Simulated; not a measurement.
Input and command of a calculation (plane waves; scalar-relativistic PAW potentials unless the input names others):

```yaml
crystal:
  lattice:
    - [3.7456214032, 0.0, 0.0]
    - [0.0, 3.7456214032, 0.0]
    - [0.0, 0.0, 3.7456214032]
  atoms:
    - { symbol: Na, position: [0.0, 0.0, 0.0] }
    - { symbol: W, position: [0.5, 0.5, 0.5] }
    - { symbol: O, position: [0.5, 0.5, 0.0] }
    - { symbol: O, position: [0.0, 0.5, 0.5] }
    - { symbol: O, position: [0.5, 0.0, 0.5] }
basis:
  ecutwfc: "250 eV"
kpoints:
  mp_grid: { grid: [10, 10, 10] }
hamiltonian:
  xc: pbe
scf:
  occupations: { method: gaussian, width: 0.1 }
  algorithm: density_mixing
output:
  forces: true
  eigenvalues: true
  stress: true
```

```bash
dft run input.yaml --threads 1 --pin off --max-ram 2560MiB --backend cpu --events-out ev --progress --plain --runs-dir out
```

Abridged log:
```
Warning: basis.ecutwfc = 250 eV is below the records' recommended 420 eV, and the density's cutoff is lower with it unless basis.ecutrho_ratio is high enough to keep the records' density cutoff: compare with a run at a higher cutoff
Pseudopotentials: kind: paw
Pseudopotential: Na, paw, valence charge 9, recommended cutoff 420 eV (normal)
Pseudopotential: W, paw, valence charge 14, recommended cutoff 420 eV (normal)
Pseudopotential: O, paw, valence charge 6, recommended cutoff 420 eV (normal)
Functional definition: PBE
Crystal: 5 atoms, lattice volume = 52.550 Å³
Basis set: ecut = 250 eV, 461 PW (Γ), exchange–correlation on 40×40×40 points (8 copies of the dense FFT grid, shifted against one another)
Bands: 26, of which v1, the nominal top of the filled ones, is band 21 counted from 1 (20 counted from 0)
Symmetry: 48 space group operations
Space group: Pm-3m (ITA 221), of the structure as read, at distance tolerance 3.7e-5 Å
k-points: 56 of 1000
Initial density: superposition of atomic densities (neutral atoms: chi_scale 0, normalization atom), corrected by the library's trained network
Initial wavefunctions: pseudopotential atomic-orbital guess
Functional: x = pbe(κ = 0.804, μ = 0.21951497), c = pbe(β = 0.06672455)
SCF iter   1: F=—  HF=-13570.001935 eV  |F-HF|=—  |Δ(HF+E_count)|=         —  Δρ=5.78e-2  dr2=5.91e-1  ethr=1.77e-3  ⟨swp⟩=5.3  Hψ=6498  notcnv=0
SCF iter   2: F=—  HF=-13569.951608 eV  |F-HF|=—  |Δ(HF+E_count)|=   5.03e-2  Δρ=3.04e-2  dr2=2.73e-1  ethr=1.44e-3  ⟨swp⟩=2.0  Hψ=2844  notcnv=0  defer=69
SCF iter   3: F=—  HF=-13569.857903 eV  |F-HF|=—  |Δ(HF+E_count)|=   9.37e-2  Δρ=2.26e-3  dr2=4.85e-4  ethr=6.66e-4  ⟨swp⟩=2.0  Hψ=2313  notcnv=0  defer=69
SCF iter   4: F=—  HF=-13569.858339 eV  |F-HF|=—  |Δ(HF+E_count)|=   4.36e-4  Δρ=1.50e-4  dr2=5.26e-6  ethr=1.18e-6  ⟨swp⟩=2.1  Hψ=2278  notcnv=0  defer=69
SCF iter   5: F=—  HF=-13569.858024 eV  |F-HF|=—  |Δ(HF+E_count)|=   3.15e-4  Δρ=1.67e-4  dr2=5.77e-6  ethr=1.28e-8  ⟨swp⟩=3.0  Hψ=2991  notcnv=0  defer=69
SCF iter   6: F=—  HF=-13569.858023 eV  |F-HF|=—  |Δ(HF+E_count)|=   1.37e-6  Δρ=7.71e-5  dr2=1.49e-6  ethr=1.28e-8  ⟨swp⟩=2.0  Hψ=1623  notcnv=0  defer=69
SCF iter   7: F=-13569.858022 eV  HF=-13569.858022 eV  |F-HF|=9.72e-9  |Δ(HF+E_count)|=   2.45e-7  Δρ=2.09e-5  dr2=5.76e-8  ethr=2.44e-10  ⟨swp⟩=6.6  Hψ=6208  notcnv=0
SCF 1 converged in 7 iterations: F = -13569.858022 eV  dr2 = 5.76e-8
SCF converged after 7 iterations
Free energy (F): -13569.858022 eV
Harris-Foulkes:  -13569.858022 eV  (|F-HF|=9.72e-9)
Internal energy: -13569.847006 eV  (E = F + TS)
E sigma→0 (E₀):  -13569.852514 eV
Entropy (-TS):   -0.011017 eV (-2.203 meV/atom)
Fermi energy:    13.096233 eV
--- Forces (eV/Å), atoms counted from 1 ---
  atom   1  Na     0.00000000     0.00000000     0.00000000
  atom   2  W      0.00000000     0.00000000     0.00000000
  atom   3  O      0.00000000     0.00000000     0.00000000
  atom   4  O      0.00000000     0.00000000     0.00000000
  atom   5  O      0.00000000     0.00000000     0.00000000
--- Stress (GPa, compression-positive) ---
       36.349827       0.000000       0.000000
        0.000000      36.349827       0.000000
        0.000000       0.000000      36.349827
  P = ⅓ Tr σ = 36.3498 GPa (363.498 kbar)
```

Apart from outputs and empty bands, the input differs from a reference run on usual settings in scf.algorithm: not typed → "density_mixing"; basis.ecutwfc: 420 → "250 eV". The reference, at the same geometry (not necessarily relaxed), gave pressure 35.51 GPa, largest force 0.000 eV/Å, no gap on the mesh. This run converged in 7 SCF iterations (reference: 6) with an energy at zero smearing 1.2 eV/atom above the reference's, pressure 36.35 GPa, largest force 0.000 eV/Å, no gap on the mesh. Its cutoff is looser than usual, and the result moved.

Time: 1.7 s on 1 thread of Arm Neoverse V2, on a shared host, peak memory 0.3 GiB.